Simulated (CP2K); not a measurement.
Crystal: TaRu.

```xyz
2
Lattice="2.8669 0.0000 0.0000 -0.9582 2.7021 0.0000 0.0000 0.0000 4.1624" Properties=species:S:1:pos:R:3 pbc="T T T"
Ta    0.9544    1.3510    2.0812
Ru    0.0000    0.0000    0.0000
```

The cell comes from a database or a generator and needn't be the stable form of this composition.

```yaml
Program: CP2K 2026.2
Task: single point
Functional: PBEsol
Potentials_or_basis: POTENTIAL_UZH Ta GTH-PBE-q13, Ru GTH-PBE-q16; TZVP-MOLOPT-PBE-GTH basis
Density_cutoff: 6123 eV
k_mesh: 10 × 10 × 7
Occupations: fermi-dirac, width 0.05 eV
Spin: no spin polarisation
```

On this cell: pressure -8.0 GPa; largest force under 0.003 eV/Å; band gap on the k mesh none (metal or under the smearing width).

The same run follows on a disturbed copy (atoms moved at random, drawn with an rms of 0.05 Å):

```
Ta Ru
1.0
     2.86693    0.00000    0.00000
    -0.95818    2.70207    0.00000
     0.00000    0.00000    4.16242
Ta Ru
1 1
Direct
  0.50828 0.50940 0.49595
  0.01043 0.97788 0.98616
```

Question: What does the disturbed cell give?

Answer: The energy (extrapolated to zero smearing) moves by +12.4 meV/atom; pressure -7.6 GPa; largest force 0.527 eV/Å; band gap on the k mesh none (metal or under the smearing width).

Forces in eV/Å, atoms in the order of the input:
```
Ta   0.122 -0.345 -0.379
Ru  -0.123  0.345  0.378
```

Stress tensor (GPa, compression positive):
```
-8.08  0.90 -0.05
 0.90 -7.65  0.32
-0.05  0.32 -7.06
```

Caveats: the potentials were made for another functional, which shifts forces and pressure; the basis of atomic orbitals isn't converged, which shifts pressures, moduli and gaps.

Of two timed runs behind this (PBEsol single point; inputs of 2 atoms), the shorter took 2.5 min of wall time and the longer 3.3 min, on one thread of Arm Neoverse V1. Launch command: `OMP_NUM_THREADS=1 cp2k.psmp -i taru_scf.inp -o taru_scf.out`. The hosts were shared, so the times are rough.
